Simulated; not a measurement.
Runs of the program on TaS2. It takes space group P6_3/mmc (No. 194, hexagonal). The conventional cell has a = 3.339 Å, b = 3.339 Å, c = 12.551 Å, α = 90.00°, β = 90.00°, γ = 120.00°. Ta (site symmetry -6m2) has 6 S at 2.47 Å as nearest neighbours. Around S (site symmetry 3m) lie 3 Ta at 2.47 Å. The cell is a database's computed one.

| task | level | spin | cell | k mesh | cutoff (eV) | smearing | points for each segment of the path | gap on the mesh (eV) | pressure (GPa) | relaxed volume (Å³/atom) | largest force (eV/Å) |
| --- | --- | --- | --- | --- | --- | --- | --- | --- | --- | --- | --- |
| relaxation of cell and atoms | PBE+D4 | off | relaxed | 9 × 9 × 3 | 420 | fermi-dirac 0.05 eV | - | - | 0.0 | 18.96 | - |
| relaxation of cell and atoms | PBE | off | relaxed | 9 × 9 × 3 | 420 | fermi-dirac 0.05 eV | - | - | 0.0 | 22.42 | - |
| single point | PBE | off | as given | 9 × 9 × 3 | 420 | gaussian 0.014 eV | - | none | 1.4 | - | 0.20 |
| single point | PBE | off | as given | 9 × 9 × 3 | 420 | gaussian 0.015 eV | - | none | 1.4 | - | 0.20 |
| relaxation of cell and atoms | BLYP+D3(BJ) | off | relaxed | 9 × 9 × 3 | 420 | fermi-dirac 0.05 eV | - | - | 0.0 | 18.20 | - |
| single point | RPBE | off | as given | 9 × 9 × 3 | 420 | gaussian 0.05 eV | - | none | 3.9 | - | 0.29 |
| band structure | PBEsol | SOC, no magnetisation | as given | 7 × 7 × 3 | 420 | fermi-dirac 0.05 eV | 14 | none | (d) | - | 0.06 |
| relaxation of cell and atoms | revPBE+D4 | off | relaxed | 9 × 9 × 3 | 420 | fermi-dirac 0.05 eV | - | - | 0.0 | (a) | - |
| relaxation of cell and atoms | RPBE | off | relaxed | 9 × 9 × 3 | 420 | fermi-dirac 0.05 eV | - | - | 0.0 | 25.96 | - |
| relaxation of cell and atoms | revPBE+D3(BJ) | off | relaxed | 9 × 9 × 3 | 420 | fermi-dirac 0.05 eV | - | - | 0.0 | 17.61 | - |
| relaxation of cell and atoms | BLYP+D4 | off | relaxed | 9 × 9 × 3 | 420 | fermi-dirac 0.05 eV | - | - | 0.0 | 19.29 | - |
| band structure | r2SCAN | SOC, no magnetisation | as given | 7 × 7 × 3 | 500 | fermi-dirac 0.05 eV | 14 | none | (c) | - | (b) |

Alike in all rows: potentials or basis built-in PAW.

Question: Fill in the values left out.

Answer: (a) 18.37; (b) 0.02; (c) -0.2; (d) -2.8.

Caveats: the PAW data sets come from PBE, with cores solved anew for the run's functional, which leaves a small shift of forces and pressure (some runs); the plane-wave basis is chosen anew once the cell has moved, so the energies of steps on either side of that aren't comparable (some runs); this functional lacks dispersion, which binds the layers, so the pressure and a relaxed spacing across them are unreliable (some runs); the volume moved by over 15 % (some runs); this functional lacks dispersion, which binds the layers, so the pressure and a relaxed spacing across them are unreliable, and here the layers came unbound (some runs).

A k mesh can miss the band edges, and rows without SOC leave out spin-orbit coupling on Ta.

A gap of «none» marks a metal or a gap under the smearing width.

Run times: 12 timed runs behind this (inputs of 6 atoms) took 8 s to 6.4 min of wall time each (median 51 s), on 2 threads of Intel Xeon at 2.5 GHz (Skylake/Cascade Lake). Among them: PBE single point (2 runs), 8 to 8.9 s each; revPBE+D3(BJ) cell relaxation, 37 s; BLYP+D4 cell relaxation, 50 s; PBE+D4 cell relaxation, 55 s; RPBE cell relaxation, 1.7 min; r2SCAN band structure with spin-orbit coupling, 6.4 min. Launch command: `dft run input.yaml --threads 2 --pin off --max-ram 5632MiB --backend cpu --events-out ev --progress --plain --runs-dir out`. Each time covers all that its run computed. The hosts were shared, and the program was a development build.
